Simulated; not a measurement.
**NbTl$_{3}$Se$_{4}$: input, output and frames of a trajectory**

These are results of DFT PBE+D3(BJ), scalar-relativistic, plane waves, PAW, not measurements. Cutoff 420 eV, Γ-centred 1×1×1 k-points, Fermi–Dirac smearing of 0.1 eV. The mesh is coarse. Spin–orbit coupling is left out, which can shift energies with elements as heavy as these. No spin polarisation.

16 atoms, starting at 1.04 times the perfect crystal's volume (space group I-43m, the cell as given, not relaxed at this level); Langevin thermostat at 1200 K (friction 0.02 fs⁻¹), fixed cell; 81 steps of 3 fs. The run is short and not equilibrated.

The run converged.

Command:
```bash
dft run input.yaml --threads 4 --pin off --max-ram 5120MiB --backend cpu --events-out ev --progress --plain --runs-dir out
```

Input:
```yaml
crystal:
  lattice:
    - [8.0622227238, 0.0, 0.0]
    - [0.0, 8.0622227238, 0.0]
    - [0.0, 0.0, 8.0622227238]
  atoms:
    - { symbol: Nb, position: [0.0, 0.0, 0.0] }
    - { symbol: Nb, position: [0.5, 0.5, 0.5] }
    - { symbol: Tl, position: [0.0, 0.0, 0.5] }
    - { symbol: Tl, position: [0.5, 0.5, 0.0] }
    - { symbol: Tl, position: [0.0, 0.5, 0.0] }
    - { symbol: Tl, position: [0.5, 0.0, 0.5] }
    - { symbol: Tl, position: [0.5, 0.0, 0.0] }
    - { symbol: Tl, position: [0.0, 0.5, 0.5] }
    - { symbol: Se, position: [0.32485206, 0.32485206, 0.32485206] }
    - { symbol: Se, position: [0.82485206, 0.82485206, 0.82485206] }
    - { symbol: Se, position: [0.82485206, 0.17514794, 0.17514794] }
    - { symbol: Se, position: [0.32485206, 0.67514794, 0.67514794] }
    - { symbol: Se, position: [0.17514794, 0.82485206, 0.17514794] }
    - { symbol: Se, position: [0.67514794, 0.32485206, 0.67514794] }
    - { symbol: Se, position: [0.17514794, 0.17514794, 0.82485206] }
    - { symbol: Se, position: [0.67514794, 0.67514794, 0.32485206] }
basis:
  ecutwfc: 420
kpoints:
  mp_grid: { grid: [1, 1, 1], shift: [0.0, 0.0, 0.0] }
hamiltonian:
  xc: pbe
  dispersion: d3bj
scf:
  occupations: { method: fermi_dirac, width: 0.1034 }
  lower_state_search: "off"
  convergence: { dr2_threshold: 1.0e-07 }
output:
  forces: true
  stress: true
md:
  timestep: 3.0
  n_steps: 81
  ensemble: nvt_langevin
  temperature: 1200.0
  initial_velocities: maxwell_boltzmann
  seed: 25792
  friction: 0.02
```

Output (its end):
```
...
SCF converged after 9 iterations
Free energy (F): -121536.051575 eV
Harris-Foulkes:  -121536.051575 eV  (|F-HF|=7.25e-9)
Internal energy: -121536.050859 eV  (E = F + TS)
E sigma→0 (E₀):  -121536.051217 eV
Entropy (-TS):   -0.000716 eV (-0.045 meV/atom)
Fermi energy:    6.721603 eV
--- Per-component energies (eV) ---
  E_band       = -3872.430997
  E_kinetic    = 3725.612371
  E_local      = -31721.434720  (includes V_loc(G=0)·N_el)
  E_nonlocal   = -2621.689275
  E_hartree    = 14443.367779
  E_xc         = -2568.136154
  E_vxc        = -2060.109395  (∫ρ·V_xc dr)
  E_paw        = -82410.780594  (= ΣΔE_a)
  E_vpaw       = -81.540391  (= ΣTr[D̂ρ^β])
  E_aug_tail   = -0.004509  (compensation charges beyond the density's cutoff)
  E_ewald      = -20378.138709
  E_disp       = -4.847047  (pairwise vdW)
  E_smearing   = -0.000716  (= −TS)
  E_closure    = -0.000000  (closes the sum)
  Σ components = -121536.051575   (vs F -121536.051575, Δ=0.00e0)
--- Forces (eV/Å), atoms counted from 1 ---
  atom   1  Nb     0.28265240    -0.21359299     1.39613048
  atom   2  Nb     0.36580108     0.76201614    -1.20903597
  atom   3  Tl     0.37901571     0.43591463    -0.67942967
  atom   4  Tl     0.41418305    -0.25780765     1.43102645
  atom   5  Tl    -0.18705359    -0.48673024     0.13720628
  atom   6  Tl    -0.13995862     0.30230991    -0.03346681
  atom   7  Tl    -0.14444187    -0.01663677     0.43560981
  atom   8  Tl     0.12502306    -0.15784721    -0.32870140
  atom   9  Se    -0.62945852    -0.59150987     0.02885181
  atom  10  Se     0.49700793     0.24609444     0.69353185
  atom  11  Se     0.30843951    -0.53995247    -0.02948333
  atom  12  Se    -1.16092082     0.35478849    -0.14425181
  atom  13  Se    -0.39419651     1.50943010    -0.60506154
  atom  14  Se    -0.19395397    -0.89443333     0.08084676
  atom  15  Se    -0.40867058    -0.63381008    -0.06815257
  atom  16  Se     0.88653772     0.18178660    -1.10563771
  max |Σ_I F_I| component: 1.97e-5 eV/Å
--- Stress (GPa, compression-positive) ---
        0.455360      -0.104059      -0.266747
       -0.104059      -0.716153       0.355823
       -0.266747       0.355823       0.842029
  P = ⅓ Tr σ = 0.1937 GPa (1.937 kbar)
--- MD trajectory: 81 steps, t = 0.0 → 243.0 fs ---
  final state: T = 1025.9 K   F+E_penalty+E_count = -121536.05157452 eV   E_kin = 2.121706 eV
```

Frames along the run (Å, eV/Å; dE is the potential energy from the first frame):

```xyz
16
Lattice="8.062 0.000 0.000 0.000 8.062 0.000 0.000 0.000 8.062" Properties=species:S:1:pos:R:3:forces:R:3 pbc="T T T" time_fs=0.00 dE_eV=0.0000 T_K=1125
Nb    0.000    0.000    0.000    0.000    0.000    0.000
Nb    4.031    4.031    4.031    0.000    0.000    0.000
Tl    0.000    0.000    4.031    0.000    0.000    0.000
Tl    4.031    4.031    0.000    0.000    0.000    0.000
Tl    0.000    4.031    0.000    0.000    0.000    0.000
Tl    4.031    0.000    4.031    0.000    0.000    0.000
Tl    4.031    0.000    0.000    0.000    0.000    0.000
Tl    0.000    4.031    4.031    0.000    0.000    0.000
Se    2.619    2.619    2.619    0.515    0.515    0.515
Se    6.650    6.650    6.650    0.515    0.515    0.515
Se    6.650    1.412    1.412    0.515   -0.515   -0.515
Se    2.619    5.443    5.443    0.515   -0.515   -0.515
Se    1.412    6.650    1.412   -0.515    0.515   -0.515
Se    5.443    2.619    5.443   -0.515    0.515   -0.515
Se    1.412    1.412    6.650   -0.515   -0.515    0.515
Se    5.443    5.443    2.619   -0.515   -0.515    0.515
16
Lattice="8.062 0.000 0.000 0.000 8.062 0.000 0.000 0.000 8.062" Properties=species:S:1:pos:R:3:forces:R:3 pbc="T T T" time_fs=18.00 dE_eV=0.7001 T_K=702
Nb   -0.076    0.085    0.060    2.720   -1.685   -1.978
Nb    3.989    4.047    3.979    1.344   -0.546    0.426
Tl    0.017   -0.022    4.010    0.004   -0.014    0.096
Tl    4.032    4.063   -0.030    0.006   -0.031   -0.006
Tl   -0.003    4.042    0.040    0.099    0.062   -0.089
Tl    4.013   -0.027    4.089    0.087    0.058   -0.083
Tl    4.027   -0.008   -0.030   -0.116   -0.077   -0.023
Tl    0.053    3.985    4.030   -0.158   -0.034    0.063
Se    2.619    2.573    2.603    0.475    0.660    0.391
Se    6.772    6.637    6.621    0.209    0.700    0.820
Se    6.573    1.379    1.363   -0.395    0.577    0.496
Se    2.631    5.409    5.427    0.216   -0.310   -0.530
Se    1.468    6.634    1.392   -1.197    1.091   -0.644
Se    5.404    2.589    5.523   -0.855    1.106   -1.232
Se    1.528    1.366    6.537   -1.485   -0.626    1.480
Se    5.506    5.488    2.601   -0.953   -0.931    0.812
16
Lattice="8.062 0.000 0.000 0.000 8.062 0.000 0.000 0.000 8.062" Properties=species:S:1:pos:R:3:forces:R:3 pbc="T T T" time_fs=36.00 dE_eV=0.7594 T_K=1034
Nb   -0.121    0.086    0.061    3.054   -1.011   -1.441
Nb    4.006    4.051    3.941    1.255   -0.811    0.397
Tl    0.058   -0.030    3.987   -0.074    0.031    0.084
Tl    4.056    4.029   -0.060   -0.070    0.031    0.055
Tl   -0.045    4.039    0.056    0.183    0.015   -0.108
Tl    3.988   -0.041    4.089    0.132    0.064   -0.138
Tl    4.027    0.012   -0.045   -0.204   -0.209   -0.008
Tl    0.127    3.963    4.031   -0.235   -0.033    0.102
Se    2.619    2.556    2.618    0.369    0.613    0.148
Se    6.862    6.641    6.620   -0.355    0.371    0.351
Se    6.492    1.411    1.353   -0.073    0.231    0.253
Se    2.686    5.375    5.412   -0.089    0.078   -0.328
Se    1.404    6.610    1.386   -1.066    1.143   -0.582
Se    5.284    2.559    5.496   -0.367    0.942   -1.086
Se    1.542    1.360    6.531   -1.641   -0.667    1.587
Se    5.528    5.486    2.596   -0.818   -0.790    0.712
16
Lattice="8.062 0.000 0.000 0.000 8.062 0.000 0.000 0.000 8.062" Properties=species:S:1:pos:R:3:forces:R:3 pbc="T T T" time_fs=57.00 dE_eV=0.9166 T_K=1295
Nb   -0.084    0.003    0.079    2.014    2.116    0.385
Nb    4.054    4.000    3.920    1.052    1.834   -1.106
Tl    0.136   -0.018    3.976   -0.291    0.067   -0.002
Tl    4.081    3.950   -0.112   -0.054    0.228    0.244
Tl   -0.026    4.047    0.026    0.102   -0.140   -0.133
Tl    3.931   -0.061    4.070    0.204   -0.033   -0.267
Tl    4.058    0.049   -0.048   -0.167   -0.354    0.086
Tl    0.166    3.939    4.024   -0.296    0.123    0.097
Se    2.627    2.679    2.633   -0.561   -0.587   -0.797
Se    6.935    6.721    6.658   -1.398   -1.096   -1.178
Se    6.426    1.553    1.297    0.997   -0.876   -0.405
Se    2.804    5.334    5.375   -0.681    0.623    0.307
Se    1.307    6.545    1.382   -0.261    0.632   -0.111
Se    5.101    2.569    5.383    1.247   -0.961    0.682
Se    1.500    1.299    6.596   -1.135   -0.533    1.342
Se    5.561    5.541    2.558   -0.771   -1.044    0.857
16
Lattice="8.062 0.000 0.000 0.000 8.062 0.000 0.000 0.000 8.062" Properties=species:S:1:pos:R:3:forces:R:3 pbc="T T T" time_fs=75.00 dE_eV=1.1220 T_K=1265
Nb    0.003   -0.012    0.108   -0.618    1.852   -0.634
Nb    4.102    3.996    3.859    0.398    3.299    0.191
Tl    0.177   -0.022    3.954   -0.414    0.034    0.095
Tl    4.063    3.856   -0.123   -0.001    0.367    0.175
Tl    0.040    4.064   -0.032   -0.097   -0.161   -0.184
Tl    3.824   -0.045    4.070    0.305   -0.122   -0.271
Tl    4.099    0.063   -0.086   -0.011   -0.445    0.162
Tl    0.190    3.890    4.028   -0.312    0.244    0.102
Se    2.656    2.768    2.634   -1.577   -1.616   -1.846
Se    6.904    6.773    6.627   -0.830   -0.607   -0.547
Se    6.448    1.608    1.200    1.100   -0.876   -0.157
Se    2.837    5.331    5.367   -0.524    0.419    0.070
Se    1.270    6.498    1.315    0.695   -0.222    0.837
Se    4.987    2.552    5.348    1.855   -1.931    1.404
Se    1.486    1.211    6.716   -0.092    0.227    0.466
Se    5.490    5.557    2.597    0.122   -0.463    0.138
16
Lattice="8.062 0.000 0.000 0.000 8.062 0.000 0.000 0.000 8.062" Properties=species:S:1:pos:R:3:forces:R:3 pbc="T T T" time_fs=93.00 dE_eV=1.3852 T_K=920
Nb    0.060   -0.057    0.154   -2.573    2.705   -2.115
Nb    4.105    4.055    3.814   -1.172    0.325    2.300
Tl    0.187   -0.047    3.919   -0.360    0.036    0.302
Tl    4.045    3.804   -0.107    0.026    0.338    0.064
Tl    0.107    4.098   -0.119   -0.253   -0.365   -0.256
Tl    3.793   -0.019    4.075    0.271   -0.003   -0.207
Tl    4.107    0.094   -0.120    0.127   -0.419    0.198
Tl    0.186    3.855    4.003   -0.337    0.267    0.176
Se    2.596    2.776    2.614   -0.837   -1.038   -1.350
Se    6.820    6.803    6.636   -0.179   -0.218   -0.034
Se    6.468    1.659    1.086    1.163   -0.971    0.159
Se    2.868    5.357    5.410   -0.401    0.277   -0.225
Se    1.272    6.439    1.250    1.581   -1.231    1.827
Se    4.994    2.549    5.367    1.261   -0.973    0.278
Se    1.505    1.194    6.800    0.205    0.284    0.036
Se    5.416    5.524    2.644    1.477    0.985   -1.153
16
Lattice="8.062 0.000 0.000 0.000 8.062 0.000 0.000 0.000 8.062" Properties=species:S:1:pos:R:3:forces:R:3 pbc="T T T" time_fs=111.00 dE_eV=1.3500 T_K=1506
Nb    0.034   -0.002    0.121   -0.711   -0.947   -0.832
Nb    4.040    4.090    3.831   -2.102   -3.507    3.169
Tl    0.198   -0.045    3.912   -0.210   -0.063    0.205
Tl    4.018    3.825   -0.132    0.051    0.309    0.163
Tl    0.173    4.116   -0.210   -0.371   -0.349   -0.330
Tl    3.776   -0.006    4.086    0.325    0.145   -0.187
Tl    4.108    0.104   -0.137    0.185   -0.414    0.284
Tl    0.139    3.813    3.974   -0.240    0.235    0.136
Se    2.521    2.687    2.533    0.373    0.118   -0.177
Se    6.746    6.822    6.609    0.226    0.221    0.266
Se    6.553    1.636    1.020    0.507   -0.328    0.548
Se    2.893    5.377    5.438   -0.701    0.483    0.024
Se    1.334    6.266    1.254   -0.283    1.231    0.461
Se    5.069    2.520    5.489    0.246    0.246   -1.257
Se    1.546    1.196    6.852    0.202    0.471   -0.375
Se    5.354    5.451    2.701    2.505    2.148   -2.099
16
Lattice="8.062 0.000 0.000 0.000 8.062 0.000 0.000 0.000 8.062" Properties=species:S:1:pos:R:3:forces:R:3 pbc="T T T" time_fs=132.00 dE_eV=1.6659 T_K=1313
Nb    0.013    0.040    0.064    0.748   -3.780   -0.925
Nb    3.878    4.028    3.930    2.061   -1.840    0.335
Tl    0.245   -0.058    3.946   -0.176   -0.125    0.064
Tl    3.987    3.881   -0.193    0.146    0.306    0.455
Tl    0.199    4.059   -0.324   -0.422   -0.081   -0.181
Tl    3.785    0.000    4.136    0.449    0.126   -0.275
Tl    4.119    0.084   -0.133    0.220   -0.363    0.386
Tl    0.074    3.823    4.005   -0.310    0.156   -0.046
Se    2.510    2.601    2.470    0.444    0.510    0.515
Se    6.649    6.858    6.592    0.517    0.307    0.143
Se    6.651    1.554    0.956   -1.112    1.432    1.571
Se    2.870    5.436    5.462   -1.066    0.465    0.376
Se    1.322    6.159    1.235   -0.741    1.734    0.155
Se    5.192    2.437    5.631   -0.889    0.952   -1.985
Se    1.584    1.240    6.912    0.456    0.659   -0.801
Se    5.404    5.438    2.709   -0.327   -0.460    0.212
16
Lattice="8.062 0.000 0.000 0.000 8.062 0.000 0.000 0.000 8.062" Properties=species:S:1:pos:R:3:forces:R:3 pbc="T T T" time_fs=150.00 dE_eV=1.9236 T_K=1260
Nb    0.032   -0.047   -0.001    1.049   -2.191   -0.127
Nb    3.804    3.924    4.047    3.286   -0.112   -0.551
Tl    0.258   -0.111    3.977   -0.255   -0.059   -0.080
Tl    3.954    3.894   -0.264    0.266    0.193    0.827
Tl    0.178    4.022   -0.389   -0.430   -0.057    0.053
Tl    3.848    0.001    4.146    0.430   -0.031   -0.306
Tl    4.113    0.048   -0.121    0.137   -0.229    0.450
Tl    0.023    3.817    4.086   -0.374    0.107   -0.205
Se    2.537    2.629    2.415    0.297    0.407    0.867
Se    6.604    6.840    6.654    0.143   -0.327   -0.646
Se    6.678    1.480    0.928   -0.807    1.090    1.521
Se    2.822    5.439    5.564   -0.782   -0.098   -0.296
Se    1.287    6.139    1.210   -0.585    1.447    0.128
Se    5.312    2.394    5.701   -1.418    1.074   -2.025
Se    1.590    1.309    6.914    0.284    0.169   -0.658
Se    5.422    5.433    2.731   -1.241   -1.382    1.050
16
Lattice="8.062 0.000 0.000 0.000 8.062 0.000 0.000 0.000 8.062" Properties=species:S:1:pos:R:3:forces:R:3 pbc="T T T" time_fs=168.00 dE_eV=1.7532 T_K=1716
Nb    0.044   -0.203   -0.072    0.255    1.967    0.004
Nb    3.884    3.801    4.118    1.052    1.624   -0.017
Tl    0.260   -0.127    3.996   -0.295    0.084   -0.177
Tl    3.963    3.886   -0.328    0.117    0.189    1.246
Tl    0.126    4.001   -0.481   -0.413   -0.274    0.247
Tl    3.917    0.004    4.142    0.303   -0.186   -0.301
Tl    4.116    0.002   -0.139   -0.028   -0.119    0.483
Tl   -0.007    3.860    4.122   -0.239    0.071   -0.283
Se    2.498    2.673    2.432    0.658    0.327    1.070
Se    6.555    6.751    6.671   -0.209   -0.725   -1.069
Se    6.637    1.393    0.952    0.429   -0.239    0.748
Se    2.785    5.478    5.671    0.082   -1.270   -1.452
Se    1.157    6.161    1.158    0.318    0.151    0.794
Se    5.309    2.388    5.734   -0.852    0.640   -1.948
Se    1.636    1.385    6.894   -0.504   -0.914   -0.094
Se    5.310    5.369    2.807   -0.674   -1.325    0.746
16
Lattice="8.062 0.000 0.000 0.000 8.062 0.000 0.000 0.000 8.062" Properties=species:S:1:pos:R:3:forces:R:3 pbc="T T T" time_fs=186.00 dE_eV=2.2137 T_K=1247
Nb    0.059   -0.283   -0.143   -0.683    4.306   -1.061
Nb    3.985    3.777    4.215   -1.740    1.769   -0.698
Tl    0.229   -0.117    4.027   -0.190    0.174   -0.268
Tl    3.970    3.890   -0.379   -0.107    0.274    1.618
Tl    0.084    3.998   -0.555   -0.360   -0.408    0.468
Tl    3.972   -0.015    4.100    0.115   -0.123   -0.351
Tl    4.135   -0.057   -0.160   -0.154   -0.004    0.501
Tl   -0.041    3.913    4.148    0.002   -0.015   -0.420
Se    2.481    2.735    2.485    1.086    0.324    1.267
Se    6.519    6.720    6.578    0.090   -0.534   -0.794
Se    6.669    1.285    0.999    0.606   -0.501    0.418
Se    2.706    5.525    5.713    0.542   -1.515   -1.473
Se    0.999    6.194    1.154    1.222   -1.398    1.827
Se    5.322    2.441    5.728    0.158   -0.235   -1.186
Se    1.711    1.495    6.868   -0.854   -1.615    0.195
Se    5.251    5.281    2.897    0.265   -0.497   -0.044
16
Lattice="8.062 0.000 0.000 0.000 8.062 0.000 0.000 0.000 8.062" Properties=species:S:1:pos:R:3:forces:R:3 pbc="T T T" time_fs=207.00 dE_eV=2.0400 T_K=1354
Nb    0.008   -0.266   -0.206    0.924    2.628   -0.099
Nb    4.005    3.783    4.244   -2.218    0.373    1.200
Tl    0.163   -0.132    4.042    0.018    0.222   -0.315
Tl    3.945    3.872   -0.377   -0.044    0.150    1.569
Tl    0.017    4.061   -0.569   -0.197   -0.414    0.477
Tl    4.034   -0.075    3.983    0.000    0.061   -0.100
Tl    4.141   -0.103   -0.183   -0.274    0.074    0.440
Tl   -0.065    3.976    4.154    0.164   -0.112   -0.361
Se    2.552    2.818    2.566    0.376   -0.184    0.606
Se    6.489    6.729    6.477    0.143   -0.398   -0.721
Se    6.750    1.219    1.028   -0.162    0.085    0.683
Se    2.703    5.513    5.734    0.425   -1.165   -1.476
Se    0.949    6.218    1.238    0.459   -0.413    0.723
Se    5.403    2.432    5.749   -0.191   -0.225   -1.312
Se    1.712    1.530    6.919   -0.902   -1.669    0.087
Se    5.239    5.186    2.990    1.480    0.987   -1.402
16
Lattice="8.062 0.000 0.000 0.000 8.062 0.000 0.000 0.000 8.062" Properties=species:S:1:pos:R:3:forces:R:3 pbc="T T T" time_fs=225.00 dE_eV=1.6589 T_K=1241
Nb   -0.041   -0.159   -0.266    2.034    0.594    1.058
Nb    3.950    3.788    4.260   -0.151    0.725    1.584
Tl    0.108   -0.149    4.020    0.207    0.305   -0.494
Tl    3.909    3.899   -0.329    0.274   -0.167    1.357
Tl   -0.045    4.144   -0.548   -0.114   -0.425    0.332
Tl    4.084   -0.124    3.927   -0.060    0.158   -0.028
Tl    4.134   -0.088   -0.236   -0.228    0.041    0.409
Tl   -0.086    4.021    4.158    0.137   -0.136   -0.303
Se    2.614    2.840    2.616   -0.763   -0.790   -0.468
Se    6.537    6.775    6.348   -0.007   -0.235   -0.380
Se    6.770    1.264    1.053   -0.528    0.317    0.728
Se    2.744    5.442    5.720   -0.231   -0.539   -1.165
Se    0.953    6.202    1.259   -0.281    0.888   -0.422
Se    5.494    2.477    5.658   -0.693   -0.252   -0.881
Se    1.666    1.514    6.893   -0.837   -1.270    0.038
Se    5.276    5.198    3.063    1.242    0.787   -1.364
16
Lattice="8.062 0.000 0.000 0.000 8.062 0.000 0.000 0.000 8.062" Properties=species:S:1:pos:R:3:forces:R:3 pbc="T T T" time_fs=243.00 dE_eV=1.6379 T_K=1026
Nb    0.003   -0.072   -0.243    0.283   -0.214    1.396
Nb    3.919    3.783    4.358    0.366    0.762   -1.209
Tl    0.081   -0.180    3.999    0.379    0.436   -0.679
Tl    3.869    3.909   -0.285    0.414   -0.258    1.431
Tl   -0.080    4.187   -0.496   -0.187   -0.487    0.137
Tl    4.099   -0.168    3.859   -0.140    0.302   -0.033
Tl    4.160   -0.048   -0.280   -0.144   -0.017    0.436
Tl   -0.084    4.031    4.155    0.125   -0.158   -0.329
Se    2.617    2.837    2.624   -0.629   -0.592    0.029
Se    6.608    6.821    6.249    0.497    0.246    0.694
Se    6.745    1.399    1.110    0.308   -0.540   -0.029
Se    2.820    5.415    5.697   -1.161    0.355   -0.144
Se    0.995    6.159    1.246   -0.394    1.509   -0.605
Se    5.522    2.530    5.572   -0.194   -0.894    0.081
Se    1.603    1.475    6.830   -0.409   -0.634   -0.068
Se    5.260    5.236    3.130    0.887    0.182   -1.106
```

Wall times with 16 atoms in the input: PBE+D3(BJ) single point, 3.1 s; PBE+D3(BJ) dynamics run, 3.6 min. They ran on 4 threads (processor not recorded). This isn't a like-for-like benchmark. The program was a development build.
